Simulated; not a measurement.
Computed with an electronic-structure code, DFT PBEsol, scalar-relativistic, plane waves, PAW.

Plane waves to 420 eV, a k mesh through Γ of 6×6×6 on the computed 5-atom cell and Gaussian smearing (0.10 eV); no spin polarisation.

Structure with the computed forces (eV/Å) in the last three columns:

```xyz
5
Lattice="4.8541 0.0000 0.0000 0.0000 4.8541 0.0000 0.0000 0.0000 4.8541" Properties=species:S:1:pos:R:3:forces:R:3 pbc="T T T" pressure_GPa=32.61
Ca    0.0000    2.4270    2.4270    0.1380    0.2680   -0.0440
Ca    2.4794    0.1031    2.5227    0.2300   -3.9590    0.4200
Ca    2.4270    2.4270    0.0000   -0.0250    0.2690    0.2520
Sb    2.4270    2.4270    2.4270   -0.2480    3.3650   -0.4540
N     0.0000    0.0000    0.0000   -0.0960    0.0560   -0.1750
```

Stress tensor (GPa, compression positive):

```
32.26 -0.18 -0.01
-0.18 33.20 -0.33
-0.01 -0.33 32.36
```

Time and hardware: the PBEsol single point behind this (5 atoms in its input) took 42 s of wall time on one thread (processor not recorded). The program was a development build.
